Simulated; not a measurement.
Debugging a calculation of Fe3Co

Someone meant to compute Fe3Co with PBEsol, plane waves and PAW and wrote this input.

```yaml
crystal:
  lattice:
    - [4.023579445, 0.0, 0.0]
    - [0.0, 4.023579445, 0.0]
    - [0.0, 0.0, 2.82770517]
  atoms:
    - { symbol: Fe, position: [0.5, 0.5, 0.0], spin: 2.6 }
    - { symbol: Fe, position: [0.5, 0.0, 0.5], spin: 2.87 }
    - { symbol: Fe, position: [0.0, 0.5, 0.5], spin: 2.87 }
    - { symbol: Co, position: [0.0, 0.0, 0.0], spin: 1.99 }
basis:
  ecutwfc: 420
kpoints:
  mp_grid: { grid: [10, 10, 14] }
hamiltonian:
  xc: gga
scf:
  occupations: { method: gaussian, width: 0.1 }
output:
  forces: true
  stress: true
  eigenvalues: true
  populations: true
magnetization:
  spin_polarized: true
```

Command:

```bash
dft run input.yaml --threads 1 --pin off --max-ram 2560MiB --backend cpu --events-out ev --progress --plain --runs-dir out
```

The program printed:

```text
Error: YAML parse error: error: line 16 column 7: hamiltonian.xc: unknown variant `gga`, expected one of `lda`, `lda-pw`, `pw92`, `pbe`, `pbesol`, `rpbe`, `revpbe`, `blyp`, `pbe0`, `revpbe0`, `b3lyp`, `b3lyp5`, `hse06`, `wpbeh`, `hiss`, `lc_wpbe`, `cam_b3lyp`, `hf`, `r2scan`, `r2scanh`, `r2scan0`, `r2scan50`
  --> <input>:16:7
   |
14 |   mp_grid: { grid: [10, 10, 14] }
15 | hamiltonian:
16 |   xc: gga
   |       ^ hamiltonian.xc: unknown variant `gga`, expected one of `lda`, `lda-pw`, `pw92`, `pbe`, `pbesol`, `rpbe`, `revpbe`, `blyp`, `pbe0`, `revpbe0`, `b3lyp`, `b3lyp5`, `hse06`, `wpbeh`, `hiss`, `lc_wpbe`, `cam_b3lyp`, `hf`, `r2scan`, `r2scanh`, `r2scan0`, `r2scan50`
17 | scf:
18 |   occupations: { method: gaussian, width: 0.1 }
   |
```

Question: Why did this happen?

Answer: The fault is a functional's name that the program doesn't know. The name isn't in the program's list. The cure is a listed name.

The change to the input (which also takes the starting moments of the reference run):

```diff
 crystal:
   atoms:
-    - { symbol: Fe, position: [0.5, 0.5, 0.0], spin: 2.6 }
-    - { symbol: Fe, position: [0.5, 0.0, 0.5], spin: 2.87 }
-    - { symbol: Fe, position: [0.0, 0.5, 0.5], spin: 2.87 }
+    - { symbol: Fe, position: [0.5, 0.5, 0.0], spin: 2.49 }
+    - { symbol: Fe, position: [0.5, 0.0, 0.5], spin: 2.83 }
+    - { symbol: Fe, position: [0.0, 0.5, 0.5], spin: 2.83 }
 hamiltonian:
-  xc: gga
+  xc: pbesol
```

The mended run converges, with a pressure of -7.83 GPa, no gap, site moments (μB) Fe +2.37, Fe +2.61 (×2), Co +1.81.

The mended run took 88 s on 1 thread of Arm Neoverse V1, on a shared host, peak memory 0.81 GiB.